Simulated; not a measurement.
# NMR crystallography of LaSc₃B₄O₁₂: given against relaxed positions

Start: an entry of the Crystallography Open Database (COD).

Space group C2/c (No. 15); a = 7.7270, b = 9.8400, c = 12.0460 Å, β = 105.42°.

| site | Wyckoff | site symmetry | x | y | z |
| --- | --- | --- | --- | --- | --- |
| La | 4e | 2 | 0.5000 | 0.5355 | 0.2500 |
| Sc3 | 4e | 2 | 0.5000 | 0.0747 | 0.2500 |
| Sc5 | 8f | 1 | 0.5483 | 0.7508 | 0.5254 |
| B9 | 8f | 1 | 0.7014 | 0.8057 | 0.2258 |
| B13 | 8f | 1 | 0.2467 | 0.0247 | 0.0004 |
| O17 | 8f | 1 | 0.9003 | 0.9079 | 0.0657 |
| O21 | 8f | 1 | 0.2456 | 0.1149 | 0.4934 |
| O25 | 8f | 1 | 0.3908 | 0.0936 | 0.0686 |
| O29 | 8f | 1 | 0.3384 | 0.2291 | 0.2943 |
| O33 | 8f | 1 | 0.7029 | 0.0567 | 0.7411 |
| O37 | 8f | 1 | 0.5685 | 0.7388 | 0.1477 |

One atom of each set is listed; the run and its k-mesh use a cell of 40 atoms with edges of 6.26, 6.26, 12.05 Å.

All values are calculated (DFT, PBE, plane waves and PAW, scalar-relativistic, 420 eV cutoff, Γ-centred 4×4×2 k-points, Fermi–Dirac smearing 0.02 eV), not measured.

The largest force at the start is 0.37 eV/Å. Relaxing the ions at fixed cell moves them by 0.029 Å at most (atom 19, O) and 0.016 Å rms.

```tsv
site	moved (Å)	first shell before	first shell after	V_zz before (10²¹ V/m²)	η before
La	0.027	6 O at 2.44–2.49 Å	6 O at 2.45–2.48 Å	-6.98	0.37
Sc3	0.004	6 O at 2.06–2.13 Å	6 O at 2.06–2.13 Å	-2.13	0.30
Sc5	0.007	6 O at 2.04–2.14 Å	6 O at 2.04–2.13 Å	2.34	0.63
B9	0.005	3 O at 1.36–1.38 Å	3 O at 1.37–1.38 Å	2.62	0.09
B13	0.013	3 O at 1.37–1.38 Å	3 O at 1.38 Å	2.65	0.03
O17	0.029	1 B at 1.37 Å, 1 Sc at 2.07 Å, angle 131°; also 1 La at 2.49 Å	1 B at 1.38 Å, 1 Sc at 2.07 Å, angle 129°; also 1 La at 2.48 Å	-5.39	0.85
O21	0.008	1 B at 1.38 Å, 2 Sc at 2.13–2.14 Å	1 B at 1.38 Å, 2 Sc at 2.13 Å	-5.52	0.92
O25	0.011	1 B at 1.37 Å, 2 Sc at 2.11–2.13 Å	1 B at 1.38 Å, 2 Sc at 2.10–2.13 Å	-6.16	0.82
O29	0.018	1 B at 1.38 Å, 2 Sc at 2.12 Å	1 B at 1.38 Å, 2 Sc at 2.12 Å	-5.27	0.98
O37	0.021	1 B at 1.36 Å, 1 Sc at 2.04 Å, angle 136°; also 1 La at 2.48 Å	1 B at 1.37 Å, 1 Sc at 2.04 Å, angle 137°; also 1 La at 2.47 Å	-5.42	0.81
```

(1) How do the gradients change?

## Answers

(1) 

```
site  V_zz after  η after  change of V_zz
  La       -6.76     0.57           +0.22
 Sc3       -2.29     0.27           -0.16
 Sc5        2.22     0.84           -0.12
  B9        2.61     0.07           -0.01
 B13        2.64     0.04           -0.01
 O17       -5.43     0.88           -0.04
 O21       -5.59     0.95           -0.07
 O25       -6.18     0.86           -0.02
 O29       -5.35     0.97           -0.08
 O37       -5.44     0.85           -0.02
```

The largest change of V_zz is on La, from -6.98 to -6.76. In per cent, |V_zz| changes by -3 on La, -5 to +8 on Sc, 0 on B, 0 to +2 on O (all sites that start above 0.5). Where |V_zz| stays above 0.1, η moves most on La, from 0.37 to 0.57. The table leaves out 1 of the 11 sites, with |V_zz| up to 5.48; their tensors move by 0.14 at most along any direction. The statements above cover all sites.

Without spin–orbit coupling (the program notes it for La) the gradients can shift by some per cent, and by up to a factor of two, as the program warns.
Before: At this cell the PBE pressure is 5 GPa, so with PBE the cell would grow if it were relaxed.
After: At this cell the principal stresses reach 5 GPa in size with PBE, which can matter for small gradients.

Of two timed runs behind this (inputs of 40 atoms), the shorter took 84 s of wall time and the longer 4.1 min, on one thread of Intel Xeon 6975P-C (Granite Rapids). Launch command: `dft run input.yaml --threads 1 --pin off --max-ram 3072MiB --backend cpu --events-out ev --progress --plain --runs-dir out`. The hosts were shared, so the times are rough. The program was a development build.
